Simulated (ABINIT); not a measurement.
# BaPbO3 (Pm-3m) in ABINIT: reference runs

Reference runs on BaPbO3: the cell as given and a disturbed copy.

Program: ABINIT 10.8.3 (patched build). These are calculated values, not measurements. Logs are shortened: lines on timing, memory, paths and dates and some standing lists are left out, and cuts for length are marked. The log counts tension as positive stress, the text compression.

## Step 1: Starting point

It takes space group Pm-3m (No. 221, cubic). Conventional cell: a = 4.362 Å, b = 4.362 Å, c = 4.362 Å, α = 90.00°, β = 90.00°, γ = 90.00°. Pb (site symmetry m-3m) is surrounded by 6 O at 2.18 Å. Ba (site symmetry m-3m) has 12 O at 3.08 Å as nearest neighbours. O (site symmetry 4/mmm) has 2 Pb at 2.18 Å as nearest neighbours.

The cell comes from a database or a generator and needn't be the stable form of this composition.

## Step 2: Single point, PBE

run.abi

```
# Pseudopotentials
pp_dirpath "./"
pseudos "Pb.GGA_PBE-JTH.xml, Ba.GGA_PBE-JTH.xml, O.GGA_PBE-JTH.xml"

# Structure
acell 3*1.0 Angstrom
rprim
     4.3622210000     0.0000000000     0.0000000000
     0.0000000000     4.3622210000     0.0000000000
     0.0000000000     0.0000000000     4.3622210000
ntypat 3
znucl 82 56 8
natom 5
typat 1 2 3 3 3
xred
     0.0000000000     0.0000000000     0.0000000000
     0.5000000000     0.5000000000     0.5000000000
     0.5000000000     0.0000000000     0.0000000000
     0.0000000000     0.0000000000     0.5000000000
     0.0000000000     0.5000000000     0.0000000000

# Plane-wave basis
ecut 23.0
pawecutdg 45.0

# k points
kptopt 1
ngkpt 6 6 6
nshiftk 1
shiftk 0.0 0.0 0.0

# Exchange and correlation
ixc 11

# Bands and occupations
nband 26
occopt 3
tsmear 0.05 eV

# SCF cycle
nstep 100
tolvrs 1.0e-9

# Output
iomode 3
prtwf 0
prtden 0
prteig 0
prtebands 0
enunit 1
```

Potentials or basis: JTH PAW PBE v2.0.

Run with:

```
$ abinit run.abi > log 2>&1
```

run.abo:

```text
.Version 10.8.3 of ABINIT
 Symmetries : space group Pm -3 m (#221); Bravais cP (primitive cubic)
================================================================================
 Values of the parameters that define the memory need of the present run
     intxc =       0    ionmov =       0      iscf =      17    lmnmax =      18
     lnmax =       6     mgfft =      36  mpssoang =       3    mqgrid =    3001
     natom =       5  nloc_mem =       2    nspden =       1   nspinor =       1
    nsppol =       1      nsym =      48    n1xccc =       1    ntypat =       3
    occopt =       3   xclevel =       2
       mpw =        2972          nfft =       46656          nkpt =          20
 PAW method is used; the additional fine FFT grid is defined by:
   mgfftf=        50    nfftf =    125000
================================================================================
================================================================================

--------------------------------------------------------------------------------
------------- Echo of variables that govern the present computation ------------
--------------------------------------------------------------------------------
 -outvars: echo values of preprocessed input variables --------
            acell      1.8897261259E+00  1.8897261259E+00  1.8897261259E+00 Bohr
              amu      2.07200000E+02  1.37327000E+02  1.59994000E+01
             ecut      2.30000000E+01 Hartree
           enunit           1
              ixc          11
         kptrlatt        6    0    0      0    6    0      0    0    6
          kptrlen      4.94604179E+01
            natom           5
            nband          26
            ngfft          36      36      36
          ngfftdg          50      50      50
             nkpt          20
            nstep         100
             nsym          48
           ntypat           3
           occopt           3
        pawecutdg      4.50000000E+01 Hartree
         pawxcdev           0
           prtden           0
        prtebands           0
           prteig           0
            prtwf           0
            rprim      4.3622210000E+00  0.0000000000E+00  0.0000000000E+00
                       0.0000000000E+00  4.3622210000E+00  0.0000000000E+00
                       0.0000000000E+00  0.0000000000E+00  4.3622210000E+00
          spgroup         221
           tolvrs      1.00000000E-09
           tsmear      1.83746611E-03 Hartree
            typat      1  2  3  3  3
           useylm           1
           xangst      0.0000000000E+00  0.0000000000E+00  0.0000000000E+00
                       2.1811105000E+00  2.1811105000E+00  2.1811105000E+00
                       2.1811105000E+00  0.0000000000E+00  0.0000000000E+00
                       0.0000000000E+00  0.0000000000E+00  2.1811105000E+00
                       0.0000000000E+00  2.1811105000E+00  0.0000000000E+00
            xcart      0.0000000000E+00  0.0000000000E+00  0.0000000000E+00
                       4.1217014953E+00  4.1217014953E+00  4.1217014953E+00
[... 199 lines left out ...]
    4     -0.00000000000000    -0.00000000000000    -0.00000000000000
    5     -0.00000000000000    -0.00000000000000    -0.00000000000000
 frms,max,avg= 0.0000000E+00 0.0000000E+00   0.000E+00  0.000E+00  0.000E+00 e/A
 length scales=  1.889726125908  1.889726125908  1.889726125908 bohr
              =  1.000000000000  1.000000000000  1.000000000000 angstroms
 Fermi (or HOMO) energy (eV) =   3.59850   Average Vxc (eV)= -10.21025
 Eigenvalues (   eV  ) for nkpt=  20  k points:
 kpt#   1, nband= 26, wtk=  0.00463, kpt=  0.0000  0.0000  0.0000 (reduced coord)
 -22.00309  -13.87528  -13.87528  -13.62851  -11.54800  -11.54800  -11.54800   -9.36762
  -9.36762   -7.12408   -7.12408   -7.12408   -0.39886   -0.39886   -0.39886    1.36488
   2.71783    2.71783    2.71783    2.98396    2.98396    2.98396    8.23193    8.23193
   9.70271   10.38368
 prteigrs : prtvol=0 or 1, do not print more k-points.

--- !EnergyTerms
iteration_state     : {dtset: 1, }
comment             : Components of total free energy in Hartree
kinetic             :  3.66990548596387E+01
hartree             :  3.70328056278056E+01
xc                  : -2.09724522299920E+01
Ewald energy        : -1.06430107757701E+02
psp_core            :  7.42328088455335E+00
local_psp           : -1.16078858679951E+02
PAW spherical_terms :  2.67779061573822E+01
internal            : -1.35548371138264E+02
'-kT*entropy'       : -3.29702449439356E-04
total_energy        : -1.35548700840714E+02
total_energy_eV     : -3.68846805371760E+03
...

--- !EnergyTermsDC
iteration_state     : {dtset: 1, }
comment             : '"Double-counting" decomposition of free energy'
band_energy         : -9.19479076216663E+00
Ewald energy        : -1.06430107757701E+02
psp_core            :  7.42328088455335E+00
xc_dc               : -3.55589240273718E+01
PAW spherical_terms :  8.21217780632466E+00
internal            : -1.35548363856362E+02
'-kT*entropy'       : -3.29702449439356E-04
total_energy_dc     : -1.35548693558811E+02
total_energy_dc_eV  : -3.68846785556693E+03
...

--- !EnergyTermsWithPAWCore
iteration_state     : {dtset: 1, }
comment             : 'Components of total free energy, including PAW core contributions'
Total energy        : -2.92435233613769E+04
Total energy DC     : -2.92435233540950E+04
Total energy (eV)   : -7.95756809379796E+05
Total energy DC (eV): -7.95756809181646E+05
...

 Cartesian components of stress tensor (hartree/bohr^3)
  sigma(1 1)=  8.86137745E-06  sigma(3 2)=  0.00000000E+00
  sigma(2 2)=  8.86137745E-06  sigma(3 1)=  0.00000000E+00
  sigma(3 3)=  8.86137745E-06  sigma(2 1)=  0.00000000E+00

-Cartesian components of stress tensor (GPa)         [Pressure= -2.6071E-01 GPa]
- sigma(1 1)=  2.60710726E-01  sigma(3 2)=  0.00000000E+00
- sigma(2 2)=  2.60710726E-01  sigma(3 1)=  0.00000000E+00
- sigma(3 3)=  2.60710726E-01  sigma(2 1)=  0.00000000E+00

== END DATASET(S) ==============================================================
================================================================================

 -outvars: echo values of variables after computation  --------
            acell      1.8897261259E+00  1.8897261259E+00  1.8897261259E+00 Bohr
           etotal     -1.3554869356E+02
            fcart     -0.0000000000E+00 -0.0000000000E+00 -0.0000000000E+00
                      -0.0000000000E+00 -0.0000000000E+00 -0.0000000000E+00
                      -0.0000000000E+00 -0.0000000000E+00 -0.0000000000E+00
                      -0.0000000000E+00 -0.0000000000E+00 -0.0000000000E+00
                      -0.0000000000E+00 -0.0000000000E+00 -0.0000000000E+00
            rprim      4.3622210000E+00  0.0000000000E+00  0.0000000000E+00
                       0.0000000000E+00  4.3622210000E+00  0.0000000000E+00
                       0.0000000000E+00  0.0000000000E+00  4.3622210000E+00
           strten      8.8613774487E-06  8.8613774487E-06  8.8613774487E-06
                       0.0000000000E+00  0.0000000000E+00  0.0000000000E+00
           xangst      0.0000000000E+00  0.0000000000E+00  0.0000000000E+00
                       2.1811105000E+00  2.1811105000E+00  2.1811105000E+00
                       2.1811105000E+00  0.0000000000E+00  0.0000000000E+00
                       0.0000000000E+00  0.0000000000E+00  2.1811105000E+00
                       0.0000000000E+00  2.1811105000E+00  0.0000000000E+00
             xred      0.0000000000E+00  0.0000000000E+00  0.0000000000E+00
                       5.0000000000E-01  5.0000000000E-01  5.0000000000E-01
                       5.0000000000E-01  0.0000000000E+00  0.0000000000E+00
                       0.0000000000E+00  0.0000000000E+00  5.0000000000E-01
                       0.0000000000E+00  5.0000000000E-01  0.0000000000E+00
 Calculation completed.
```

Run time: 1.7 min. Hardware: 1 thread of Arm Neoverse V2, shared host; peak memory 0.15 GiB.

What came out:

| Quantity | Value |
| --- | --- |
| Free energy | -3688.4679 eV |
| Pressure | -0.3 GPa |
| Band gap on the k mesh | none (metal or under the smearing width) |
| Valence electrons inside the program's atomic spheres | Pb 11.37; Ba 6.49; O 4.47 |

Caveat: this set's barium file shifts pressures by 1.5 GPa and gaps by 0.1 eV against other sets.

## Step 3: Single point, PBE (atoms moved at random, drawn with an rms of 0.05 Å)

run.abi

```
# Pseudopotentials
pp_dirpath "./"
pseudos "Pb.GGA_PBE-JTH.xml, Ba.GGA_PBE-JTH.xml, O.GGA_PBE-JTH.xml"

# Structure
acell 4.362221 4.362221 4.362221 Angstrom
rprim
     1.0000000000     0.0000000000     0.0000000000
     0.0000000000     1.0000000000     0.0000000000
     0.0000000000     0.0000000000     1.0000000000
ntypat 3
znucl 82 56 8
natom 5
typat 1 2 3 3 3
xred
     0.0020110000     0.0038630000    -0.0033410000
     0.5133180000     0.5092100000     0.5001400000
     0.4933260000    -0.0019460000    -0.0090730000
     0.0097630000    -0.0004400000     0.4972520000
     0.0012110000     0.4915150000     0.0022170000
chkprim 0
chksymtnons 0
tolsym 1.0e-6

# Plane-wave basis
ecut 23.0
pawecutdg 45.0

# k points
kptopt 1
ngkpt 6 6 6
nshiftk 1
shiftk 0.0 0.0 0.0

# Exchange and correlation
ixc 11

# Bands and occupations
nband 26
occopt 3
tsmear 0.00183747

# SCF cycle
nstep 100
tolvrs 1.0e-9

# Output
iomode 3
prtwf 0
prtden 0
prteig 0
prtebands 0
enunit 2
prtvol 2
```

Potentials or basis: JTH PAW PBE v2.0.

Run with:

```
$ abinit run.abi > log 2>&1
```

run.abo:

```text
.Version 10.8.3 of ABINIT
 Symmetries : space group P1 (#  1); Bravais aP (primitive triclinic)
================================================================================
 Values of the parameters that define the memory need of the present run
     intxc =       0    ionmov =       0      iscf =      17    lmnmax =      18
     lnmax =       6     mgfft =      36  mpssoang =       3    mqgrid =    3001
     natom =       5  nloc_mem =       2    nspden =       1   nspinor =       1
    nsppol =       1      nsym =       1    n1xccc =       1    ntypat =       3
    occopt =       3   xclevel =       2
       mpw =        2972          nfft =       46656          nkpt =         112
 PAW method is used; the additional fine FFT grid is defined by:
   mgfftf=        50    nfftf =    125000
================================================================================
================================================================================

--------------------------------------------------------------------------------
------------- Echo of variables that govern the present computation ------------
[... 2539 lines left out ...]

 -outvars: echo values of variables after computation  --------
            acell      8.2434029907E+00  8.2434029907E+00  8.2434029907E+00 Bohr
           etotal     -1.3554733442E+02
            fcart     -5.9776249173E-03 -1.0393360719E-02  1.2735075132E-03
                      -2.4586533737E-03 -1.0174501000E-03 -5.2777474023E-04
                       1.2468393632E-02 -1.5554363129E-03  1.3646647871E-04
                      -2.1553577482E-03 -1.6012493565E-03 -5.7444914881E-04
                      -1.8767575927E-03  1.4567496488E-02 -3.0775010285E-04
           strten      2.1294681294E-06 -7.8101369484E-06  6.3059951624E-06
                      -1.2344029329E-06 -4.5586537138E-07  4.0915037282E-07
           xangst      8.7724264310E-03  1.6851259723E-02 -1.4574180361E-02
                       2.2392065593E+00  2.2212865554E+00  2.1817212109E+00
                       2.1519970370E+00 -8.4888820660E-03 -3.9578431133E-02
                       4.2588363623E-02 -1.9193772400E-03  2.1691231167E+00
                       5.2826496310E-03  2.1440970548E+00  9.6710439570E-03
             xred      2.0110000000E-03  3.8630000000E-03 -3.3410000000E-03
                       5.1331800000E-01  5.0921000000E-01  5.0014000000E-01
                       4.9332600000E-01 -1.9460000000E-03 -9.0730000000E-03
                       9.7630000000E-03 -4.4000000000E-04  4.9725200000E-01
                       1.2110000000E-03  4.9151500000E-01  2.2170000000E-03
 Calculation completed.
```

Run time: 7.3 min. Hardware: 1 thread of Arm Neoverse V2, shared host; peak memory 0.34 GiB.

Results:

- Free energy: -3688.4309 eV
- Pressure: 0.0 GPa
- Largest force: 0.755 eV/Å
- Band gap on the k mesh: none (metal or under the smearing width)
- Valence electrons inside the program's atomic spheres: Pb 11.37; Ba 6.48; O 4.49, 4.51, 4.50

Forces in eV/Å, atoms in the order of the input:
```
Pb  -0.307 -0.534  0.065
Ba  -0.126 -0.052 -0.027
O    0.641 -0.080  0.007
O   -0.111 -0.082 -0.030
O   -0.097  0.749 -0.016
```

Levels at points of the mesh, in eV from the Fermi level:
| k point | band 19 | band 20 | band 21 | band 22 | band 23 | band 24 |
| --- | --- | --- | --- | --- | --- | --- |
| (0.00, 0.00, 0.00) | -0.88 | -0.62 | -0.62 | -0.61 | 4.64 | 4.64 |
| (0.50, 0.00, 0.00) | -1.03 | -0.81 | -0.81 | 2.86 | 6.07 | 6.09 |
| (0.00, 0.50, 0.00) | -1.02 | -0.82 | -0.81 | 2.85 | 6.07 | 6.09 |
| (0.50, 0.50, 0.00) | -1.15 | -0.14 | -0.13 | 4.56 | 6.62 | 6.83 |
| (0.00, 0.00, 0.50) | -1.02 | -0.82 | -0.81 | 2.85 | 6.06 | 6.08 |
| (0.50, 0.00, 0.50) | -1.13 | -0.13 | -0.12 | 4.55 | 6.63 | 6.81 |
| (0.00, 0.50, 0.50) | -1.11 | -0.14 | -0.13 | 4.55 | 6.62 | 6.83 |
| (0.50, 0.50, 0.50) | -0.08 | -0.08 | -0.07 | 4.60 | 4.63 | 4.64 |

Caveat: this set's barium file shifts pressures by 1.5 GPa and gaps by 0.1 eV against other sets. Spin-orbit coupling is left out, which matters for the levels of Ba, Pb.
